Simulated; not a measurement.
**InGaAs₂: enthalpy under pressure, worked through**

Computed with an electronic-structure code, DFT PBEsol, scalar-relativistic, plane waves, PAW. Settings: 420 eV cutoff, 10×10×8 k-mesh, Gaussian smearing of 0.10 eV, no spin polarisation.

The relaxed crystal:

```yaml
crystal:
  lattice:
    - [4.14412, 0.00000, 0.00000]
    - [0.00000, 4.14412, 0.00000]
    - [0.00000, 0.00000, 5.90400]
  atoms:
    - { symbol: In, position: [0.00000, 0.00000, 0.50000] }
    - { symbol: Ga, position: [0.50000, 0.50000, 0.00000] }
    - { symbol: As, position: [0.50000, 0.00000, 0.76971] }
    - { symbol: As, position: [0.00000, 0.50000, 0.23029] }
```

Cell and atoms were relaxed at each target pressure within the start's symmetry (P-4m2), at zero temperature; other phases can be more stable under pressure. H = E + PV with P the target; E is the free energy at the smearing used, whose derivative the pressure is, per atom and counted from zero pressure. The mesh named is that at zero pressure; some other pressures ran on another.

| P (GPa) | V (Å³/atom) | E − E0 (meV) | H − H0 (meV) |
| --- | --- | --- | --- |
| 0 | 25.348 | 0.0 | 0.0 |
| 2 | 24.580 | 4.6 | 311.4 |
| 5 | 23.637 | 24.9 | 762.5 |
| 10 | 22.413 | 81.3 | 1480.2 |
| 20 | 20.670 | 240.9 | 2821.0 |
| 40 | 18.477 | 639.7 | 5252.7 |

Problem. Thermodynamics gives dH/dP = V along a relaxed path. Integrate V over P by the trapezoid rule and compare with the computed enthalpies.

Solution. With 1 eV/Å³ = 160.22 GPa, each step adds the mean volume times ΔP / 160.22:
| P (GPa) | ∫V dP (meV) | H − H0 (meV) | difference (meV) |
| --- | --- | --- | --- |
| 2 | 311.6 | 311.4 | 0.2 |
| 5 | 763.1 | 762.5 | 0.5 |
| 10 | 1481.6 | 1480.2 | 1.4 |
| 20 | 2826.1 | 2821.0 | 5.1 |
| 40 | 5269.5 | 5252.7 | 16.7 |

V(P) curves upward, so the trapezoid rule runs high; integrating a smooth curve through the same points (P as a polynomial of degree 4 in ln V) puts that excess at about 16.9 meV at 40 GPa, against the 16.7 meV found.

Problem. At 40 GPa, how much of the enthalpy change is stored energy and how much is the PV term?

Solution. E rises by 640 meV/atom and PV is 40 × 18.477 / 160.22 = 4613 meV/atom, so PV makes 88 % of ΔH. So between rival structures at high pressure a small difference in volume can outweigh the difference in energy: 1 % of this volume is worth 46.1 meV/atom at this pressure.

Problem. What bulk modulus do the lowest pressures give?

Solution. From the pressures that the runs reached, -2.00 GPa (26.253 Å³) and 2.00 GPa (24.580 Å³), B = −ΔP/Δln V = 4.00 / 0.0658 = 61 GPa, a mean over that range.

Cost: 11 of the runs behind this (inputs of 4 atoms) needed 88 s to 8 min of wall time each (median 4.1 min), on one thread of AMD EPYC (Zen 3) or Arm Neoverse V1. Among them: PBEsol cell relaxation, 3.7 min. Launch command: `dft run input.yaml --threads 1 --pin off --max-ram 2560MiB --backend cpu --events-out ev --progress --plain --runs-dir out`. The hosts were shared, so the times are rough. The program was a development build.
